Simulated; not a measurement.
**TiSi (Cmmm), clamped-ion strain scan**

The calculation used DFT PBE, scalar-relativistic, plane waves, PAW. The runs took a 420 eV cutoff, a Γ-centred 22×22×16 mesh and Gaussian smearing (0.15 eV). No spin polarisation. Energies are free energies at this smearing, counted from the undisturbed cell; pressure is positive in compression.

The starting cell (relaxed at this level; with this scan's settings it stands at 0.1 GPa; it needn't be the usual structure):

```xyz
2
Lattice="1.8192 -2.1024 0.0000 1.8192 2.1024 0.0000 0.0000 0.0000 3.8185" Properties=species:S:1:pos:R:3 pbc="T T T"
Ti    1.8192    0.0000    0.0000
Si    0.0000    0.0000    1.9092
```

The cell is strained by ε times the Voigt pattern (1, 0, 0, 0, 0, 0) (xx, yy, zz, yz, xz, xy; engineering shear) with fractional coordinates fixed. The cell is metallic on the mesh throughout.

```
      ε  ΔE (meV/atom) stress summed along the pattern (GPa, tension positive) pressure (GPa)
-0.1500          285.5                                                   -45.58            33.4
-0.1125          153.6                                                   -31.98            22.3
-0.0750           64.6                                                   -20.19            13.3
-0.0375           15.1                                                    -9.06             6.0
 0.0000            0.0                                                    -0.17             0.1
 0.0375           11.5                                                     6.54            -4.7
 0.0750           42.4                                                    11.18            -8.5
 0.1125           86.0                                                    14.15           -11.5
 0.1312          111.1                                                    15.17           -12.8
 0.1500          137.7                                                    15.90           -13.9
```

Time and hardware: 10 of the runs behind this (PBE single point; inputs of 2 atoms) needed 16 to 24 s of wall time each (median 18 s), on one thread (processor not recorded). The program was a development build.
